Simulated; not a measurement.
Substitutions in ZnS

Method: DFT PBEsol, scalar-relativistic, plane waves, PAW. Settings: 420 eV cutoff, 10×10×10 k-mesh, Gaussian smearing of 0.02 eV, no spin polarisation.

Starting point, cell and atoms relaxed:

```cif
data_structure
_symmetry_space_group_name_H-M 'P 1'
_symmetry_Int_Tables_number 1
_cell_length_a 3.7873
_cell_length_b 3.7873
_cell_length_c 3.7873
_cell_angle_alpha 60.000
_cell_angle_beta 60.000
_cell_angle_gamma 60.000
_cell_volume 38.41
loop_
_atom_site_label
_atom_site_type_symbol
_atom_site_fract_x
_atom_site_fract_y
_atom_site_fract_z
_atom_site_occupancy
Zn1 Zn 0.00000 0.00000 0.00000 1
S1 S 0.25000 0.25000 0.25000 1
```

Each substitution replaces an element on all its sites; cell and atoms are then relaxed within the symmetry of the start. The crystals needn't be the stable forms of their compositions. Lengths are those of the primitive cell. Mesh and smearing follow each crystal's size and gap, and all runs are without spin polarisation. Gaps are Kohn–Sham gaps over the whole zone.

Energies of formation count from the elements' standard states in the same functional (gases as molecules, bromine and mercury as crystals, carbon as graphite, phosphorus as black phosphorus), at zero temperature and without zero-point motion.

Spin-orbit coupling is left out, which matters for the bands and energies of heavy elements.

| formula | V (Å³/atom) | a (Å) | b (Å) | c (Å) | gap (eV) | space group | ΔH_f (eV/atom) |
| --- | --- | --- | --- | --- | --- | --- | --- |
| ZnS | 19.21 | 3.787 | 3.787 | 3.787 | 2.09 | F-43m (216) | -0.822 |

Q: After S→O, what comes out?

A: ZnO: the volume per atom falls by 7.44 Å³ to 11.77 Å³ (-38.7 %), the gap is 0.60 eV (direct), the formation energy is -1.464 eV/atom against -0.822 before, space group F-43m (216).

Q: What does S→Te, Zn→Hg do to the volume, the gap and the stability?

A: HgTe: the volume per atom goes up by 15.33 Å³ to 34.54 Å³ (+79.8 %), it is a metal, the formation energy is -0.145 eV/atom against -0.822 before, space group F-43m (216).

Q: What does Zn→Ba do to the volume, the gap and the stability?

A: BaS: the volume per atom rises by 22.62 Å³ to 41.83 Å³ (+117.8 %), the gap is 2.67 eV (indirect), the formation energy is -1.869 eV/atom against -0.822 before, space group F-43m (216).

Q: What does Zn→Hg do to the volume, the gap and the stability?

A: HgS: the volume per atom goes up by 6.16 Å³ to 25.36 Å³ (+32.1 %), it is a metal, the formation energy is -0.187 eV/atom against -0.822 before, space group F-43m (216).

Q: Predict the relaxed crystal after Zn→Cd.

A: CdS: the volume per atom rises by 5.47 Å³ to 24.68 Å³ (+28.5 %), the gap is 1.01 eV (direct), the formation energy is -0.637 eV/atom against -0.822 before, space group F-43m (216).

Q: What does S→Cl, Zn→Cu do to the volume, the gap and the stability?

A: CuCl: the volume per atom decreases by 0.70 Å³ to 18.50 Å³ (-3.7 %), the gap is 0.55 eV (direct), the formation energy is -0.416 eV/atom against -0.822 before, space group F-43m (216).

Time and hardware: 21 of the runs behind this took 0.83 to 58 s of wall time each (median 6.5 s), on 1 to 8 threads of Intel Xeon Platinum 8259CL (Skylake/Cascade Lake), where recorded. Some hosts were shared with other jobs. The program was a development build.
